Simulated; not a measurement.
# Ti2C (R-3m): notebook, part 3 of 3

## Step 4: Relaxation of cell and atoms, PBEsol+U

input.yaml

```yaml
crystal:
  lattice:
    - [1.540698181, 0.8895225095, 4.8137698526]
    - [-1.540698181, 0.8895225095, 4.8137698526]
    - [0.0, -1.7790450191, 4.8137698526]
  atoms:
    - { symbol: Ti, position: [0.75450217, 0.75450217, 0.75450217] }
    - { symbol: Ti, position: [0.24549783, 0.24549783, 0.24549783] }
    - { symbol: C, position: [0.5, 0.5, 0.5] }
hamiltonian:
  xc: pbesol
  pseudopotentials: { kind: paw }
  hubbard: { sites: [{ species: Ti, l: d, u_eff: 2.0 }] }
kpoints:
  mp_grid: { grid: [10, 10, 10] }
scf:
  occupations: { method: fermi_dirac, width: 0.05 }
output:
  forces: true
  stress: true
  eigenvalues: true
relax:
  f_tol: 0.01
  max_steps: 40
  cell: { stress_tol: 0.05 }
```

Potentials or basis: built-in PAW.

On the command line:

```bash
$ dft run input.yaml --threads 2 --pin off --max-ram 5632MiB --backend cpu --events-out ev --progress --plain --runs-dir out
```

The program printed:

```text
Warning: RAYON_NUM_THREADS=2 ignored (pool sized by the plan → 2); use --threads N
basis.fft_grid_basis auto: the FFT boxes are laid along the combinations [[1, 0, -1], [0, 1, -1], [0, 0, 1]] of the cell's own vectors, 3.081, 3.081 and 5.132 Å long. The dense box has 24×24×36 points. Along the cell's own vectors, as sized, it would have 36×36×36, 2.25 times as many. Of the 12 symmetry operations that the crystal satisfies within crystal.symmetry.tolerance (time reversal apart; of a slab, those that keep its plane) the dense box along the cell's own vectors carries 12, and the one as laid loses 8 of those. basis.fft_grid_basis: typed keeps the cell's own vectors: state it where this run's energies or levels are differenced outside the engine with another run's, or held beside a run that keeps those vectors.
Ti: projections on atomic orbitals take those of the free atom [Ne] 3s2 3p6 3d2 4s2, of charge +0.00 (hamiltonian.pseudopotentials.projection_atoms); the dataset's partial waves leave at most 4.1e-7 of an orbital's norm unspanned inside its sphere
C: projections on atomic orbitals take those of the free atom [He] 2s2 2p2, of charge +0.00 (hamiltonian.pseudopotentials.projection_atoms); the dataset's partial waves leave at most 3.7e-9 of an orbital's norm unspanned inside its sphere
Engine: dft, aarch64-unknown-linux-gnu
Pseudopotentials: kind: paw
Pseudopotential: Ti, paw, valence charge 12, recommended cutoff 420 eV (normal), Ti.paw
Pseudopotential: C, paw, valence charge 4, recommended cutoff 420 eV (normal), C.paw
Functional definition: PBEsol
[... 124 lines left out ...]
  k-point 115: bands = ["-43.2389", "-43.1907", "-19.7906", "-19.5748", "-19.3884", "-19.3884", "-19.3582", "-19.3582", "2.3661", "7.7510", "11.1787", "11.1787", "12.6764", "13.9084", "14.5410", "14.5410", "15.4211", "15.4211"]
Occupation matrices written to <dir>
--- Relaxed structure (5 steps of the walk, 5 accepted, 1 SCFs on fresh bases) ---
  F+E_penalty+E_count = -5192.55075046 eV   max|allowed force component| = 6.147e-4 eV/Å   (the final SCF, on the basis selected at the relaxed cell)
  cell:  # Å, volume = 39.0936 Å³
    - [1.5319140637954842, 0.8844509970910467, 4.808900218517192]
    - [-1.5319140637954842, 0.8844509970910467, 4.808900218517192]
    - [-4.514208713580355e-34, -1.7689019942320432, 4.808900218508006]
  atoms:
    - { symbol: Ti, position: [0.7545971348626336, 0.7545971348626336, 0.7545971348626335] }
    - { symbol: Ti, position: [0.2454028651373663, 0.2454028651373663, 0.24540286513736634] }
    - { symbol: C, position: [0.49999999999999994, 0.49999999999999994, 0.4999999999999999] }
```

occupation_matrices:

```text
# The occupation matrices of the corrected shells as a run of the program 0.0.0 ended. An entry of
# hamiltonian.hubbard.sites starts from them by `starting_ns: <path of this file>`, where that key's refused
# combinations let it.
[... 25 lines left out ...]
      - [9.618347784901005e-14, -2.168404344971009e-19, -0.01603203793020375, 0.2952862936616816, 0.0]
      - [0.0, -0.016032037930183235, 0.0, 0.0, 0.2952862936614594]
  site1_d:
    matrix:
      - [0.2235306288376056, 0.0, -4.4806476237613246e-13, 9.618261048727206e-14, 0.0]
      - [0.0, 0.29824549380723697, -4.336808689942018e-19, 0.0, -0.016032037930183235]
      - [-4.4806519605700146e-13, 8.673617379884035e-19, 0.298245493807015, -0.016032037930203757, -1.0842021724855044e-19]
      - [9.618347784901005e-14, 0.0, -0.016032037930203753, 0.2952862936616816, 0.0]
      - [0.0, -0.016032037930183235, -1.0842021724855044e-19, 0.0, 0.29528629366145936]
```

Wall time 18 s (2 threads of Arm Neoverse V2, shared host); peak memory 0.44 GiB.

Results:

- Free energy: -5192.5508 eV
- Relaxed volume: 13.03 Å³/atom
- Relaxed cell: a = 5.124 Å, b = 5.124 Å, c = 5.124 Å, α = 34.79°, β = 34.79°, γ = 34.79°
- Space group after relaxing (to 0.05 Å): R-3m (No. 166)
- Energy gained by relaxing: 1.5 meV/atom
- Ionic steps: 6
- Pressure after relaxing: 0.0 GPa
- Band gap on the k mesh: none (metal or under the smearing width)

The path:
```csv
step,energy change (eV),largest force (eV/Å),volume (Å³)
1,0.0000,0.1368,39.58
2,-0.0035,0.1322,38.84
3,-0.0048,0.0306,39.10
4,-0.0048,0.0046,39.10
5,-0.0048,0.0005,39.09
6,-0.0044,0.0006,39.09
```

Final structure:
```
Ti C
1.0
     1.53191    0.88445    4.80890
    -1.53191    0.88445    4.80890
     0.00000   -1.76890    4.80890
Ti C
2 1
Direct
  0.75460 0.75460 0.75460
  0.24540 0.24540 0.24540
  0.50000 0.50000 0.50000
```

Levels at points of the mesh, in eV from the Fermi level:
| k point | band 10 | band 11 | band 12 | band 13 | band 14 | band 15 | band 16 | band 17 | band 18 |
| --- | --- | --- | --- | --- | --- | --- | --- | --- | --- |
| (0.00, 0.00, 0.00) | -4.98 | -2.66 | -2.66 | -2.38 | 0.49 | 0.49 | 1.07 | 1.88 | 1.88 |
| (0.00, 0.00, -0.50) | -4.91 | -3.16 | -2.58 | -1.31 | -1.04 | 0.10 | 1.81 | 2.68 | 2.87 |
| (0.00, -0.50, -0.50) | -5.24 | -3.06 | -2.74 | -1.64 | -1.04 | 0.79 | 2.50 | 2.82 | 3.09 |
| (-0.50, -0.50, -0.50) | -5.95 | -2.52 | -2.52 | -1.02 | 0.21 | 0.84 | 0.84 | 1.72 | 1.72 |

Eigenvalues of the final occupation matrices:
| site | spin | trace | eigenvalues |
| --- | --- | --- | --- |
| site 1 | 1 | 1.41 | 0.22 0.28 0.28 0.31 0.31 |
| site 2 | 1 | 1.41 | 0.22 0.28 0.28 0.31 0.31 |

Caveat: the plane-wave basis is chosen anew once the cell has moved, so the energies of steps on either side of that aren't comparable; U without spin polarisation on a metal has little footing; the PAW data sets come from PBE, with cores solved anew for the run's functional, which leaves a small shift of forces and pressure; the U is typed as a test and isn't derived for this compound.

## Step 5: Relaxation of cell and atoms, PBEsol+U

input.yaml, as its differences from that of step 4:

```diff
@@ -12,3 +12,3 @@
   pseudopotentials: { kind: paw }
-  hubbard: { sites: [{ species: Ti, l: d, u_eff: 2.0 }] }
+  hubbard: { sites: [{ species: Ti, l: d, u_eff: 3.0 }] }
 kpoints:
```

On the command line:

```bash
$ dft run input.yaml --threads 2 --pin off --max-ram 5632MiB --backend cpu --events-out ev --progress --plain --runs-dir out
```

Run time: 15 s. Hardware: 2 threads of Arm Neoverse V2, shared host; peak memory 0.44 GiB.

Results (log left out):

```yaml
Free_energy: -5190.5439 eV
Relaxed_volume: 13.13 Å³/atom
Relaxed_cell: a = 5.143 Å, b = 5.143 Å, c = 5.143 Å, α = 34.72°, β = 34.72°, γ = 34.72°
Space_group_after_relaxing_to_0.05_Å: R-3m (No. 166)
Energy_gained_by_relaxing: 0.7 meV/atom
Ionic_steps: 5
Pressure_after_relaxing: 0.0 GPa
Largest_force_after_relaxing: 0.003 eV/Å
Band_gap_on_the_k_mesh: none (metal or under the smearing width)
```

Forces on the atoms (eV/Å):
```
Ti   0.000  0.000  0.003
Ti   0.000  0.000 -0.003
C    0.000  0.000  0.000
```

The path:
```tsv
step	energy change (eV)	largest force (eV/Å)	volume (Å³)
1	0.0000	0.1019	39.58
2	-0.0017	0.0348	39.47
3	-0.0021	0.0176	39.36
4	-0.0021	0.0031	39.39
5	-0.0020	0.0031	39.39
```

Final structure:
```xyz
3
Lattice="1.5346 0.8860 4.8283 -1.5346 0.8860 4.8283 0.0000 -1.7721 4.8283" Properties=species:S:1:pos:R:3 pbc="T T T"
Ti    0.0000    0.0000   10.9329
Ti    0.0000    0.0000    3.5519
C     0.0000    0.0000    7.2424
```

Levels at points of the mesh, in eV from the Fermi level:
```csv
k point,band 12,band 13,band 14,band 15,band 16,band 17
"(0.00, 0.00, 0.00)",-2.71,-2.57,0.49,0.49,1.11,1.81
"(0.00, 0.00, -0.50)",-2.64,-1.30,-1.07,0.08,1.76,2.65
"(0.00, -0.50, -0.50)",-2.79,-1.59,-1.13,0.72,2.45,2.74
"(-0.50, -0.50, -0.50)",-2.57,-1.09,0.27,0.82,0.82,1.66
```

Eigenvalues of the final occupation matrices:
```tsv
site	spin	trace	eigenvalues
site 1	1	1.39	0.21 0.28 0.28 0.31 0.31
site 2	1	1.39	0.21 0.28 0.28 0.31 0.31
```

Caveat: the plane-wave basis is chosen anew once the cell has moved, so the energies of steps on either side of that aren't comparable; U without spin polarisation on a metal has little footing; the PAW data sets come from PBE, with cores solved anew for the run's functional, which leaves a small shift of forces and pressure; the U is typed as a test and isn't derived for this compound.

## Step 6: Overview

| level | U | hubbard projectors | double counting | gap on the mesh (eV) | pressure (GPa) | relaxed volume (Å³/atom) |
| --- | --- | --- | --- | --- | --- | --- |
| PBE+D4 | - | - | - | none | 0.0 | 12.98 |
| PBEsol | - | - | - | none | 0.0 | 12.84 |
| PBEsol+U | Ti d U = 2 eV | ortho-atomic (the default) | fll (the default) | none | 0.0 | 13.03 |
| PBEsol+U | Ti d U = 3 eV | ortho-atomic (the default) | fll (the default) | none | 0.0 | 13.13 |

Alike in all rows: task relaxation of cell and atoms; potentials or basis built-in PAW; no spin polarisation; cell relaxed; k mesh 10 × 10 × 10; cutoff (eV) 420; smearing fermi-dirac 0.05 eV.

Caveats: the plane-wave basis is chosen anew once the cell has moved, so the energies of steps on either side of that aren't comparable; the PAW data sets come from PBE, with cores solved anew for the run's functional, which leaves a small shift of forces and pressure (some runs); U without spin polarisation on a metal has little footing (some runs); the U is typed as a test and isn't derived for this compound (some runs); pairwise dispersion overbinds metals, which lowers pressure and volume (some runs).

Absolute energies hang on the potentials; compare differences alone.
